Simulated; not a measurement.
Crystal: RbCl.

```
CELL_PARAMETERS angstrom
3.93597 0.00000 0.00000
0.00000 3.93597 0.00000
0.00000 0.00000 3.93597
ATOMIC_POSITIONS crystal
Rb 0.00000 0.00000 0.00000
Cl 0.50000 0.50000 0.50000
```

Measurements of this composition are mostly on another form, of space group No. 225.

Program: an electronic-structure code. Alike in all runs: cell as given.

Order these runs on this cell by their band gap on the k mesh, lowest first.
A. level PBE; potentials or basis built-in PAW earlier set; spin non-collinear, ferromagnetic start; k mesh 9 × 9 × 9; cutoff (eV) 660; smearing methfessel-paxton 0.01 eV; points for each segment of the path 14; other keys scf.lower_state_search = off; kpoints.mp_grid.grid = 9 × 9 × 9
B. level r2SCANh; potentials or basis built-in PAW; spin SOC, no magnetisation; k mesh 4 × 4 × 4; cutoff (eV) 500; smearing cold 0.1 eV
C. level LDA; potentials or basis built-in PAW accurate; spin off; k mesh 7 × 7 × 7; cutoff (eV) 900; smearing cold 0.05 eV; other keys scf.occupations.method = cold; scf.occupations.width = 0.05; …

C (4.55 eV), A (4.98 eV), B (6.43 eV).

Caveats: the starting moments weren't kept (some runs); odd divisions of the mesh miss points on the zone boundary, where band edges often lie, so the gap on the mesh can be too wide (some runs).

A k mesh can miss the band edges, odd and even meshes differently.

Run times: 3 timed runs behind this (inputs of 2 atoms) took 9.5 to 94 s of wall time each, on 2 threads of Arm Neoverse N1. Of these: PBE band structure, 54 s. The hosts were shared, and the program was a development build.
